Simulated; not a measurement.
YSe: zone-centre modes under pressure

YSe, Fm-3m, a = 5.693 Å. The structure is a COD entry; whether it is the stable form wasn't checked. The program: PBEsol, PAW, 420 eV, Γ-centred 12×12×12 mesh on 2 atoms, Fermi-Dirac smearing 0.15 eV; no spin polarisation. Cell and atoms are relaxed at each pressure with the symmetry kept; optical modes at Γ by linear response, in cm⁻¹, the highest.

| P (GPa) | V (Å³/atom) | ω1 |
| --- | --- | --- |
| 0 | 23.065 | 210.6 |
| 3 | 22.333 | 223.9 |
| 10 | 20.992 | ? |

Q: Get the mode's Grüneisen parameter γ = −d ln ω/d ln V from the other rows and predict the missing frequency.

A: ln(V/V0) = 0.0000, -0.0323, -0.0942; a line through ln(ω/ω0) of the 2 known rows gives ω1: γ = 1.896, predicted 251.8, computed 250.1. The miss is 0.7 %, or 4 % of the shift under pressure, so a constant γ serves at that level. In a metal these frequencies hang on the mesh and smearing.

Spin polarisation was left out, and a magnetic state may lie lower. The mesh isn't the same in all rows (12×12×12, 14×14×14).

Cost: 3 timed runs behind this (PBEsol phonon) took 49 to 69 s of wall time each, on one thread of Arm Neoverse V1. Launch command: `dft run input.yaml --threads 1 --pin off --max-ram 3072MiB --backend cpu --events-out ev --progress --plain --runs-dir out`. The hosts were shared with other jobs. The program was a development build.
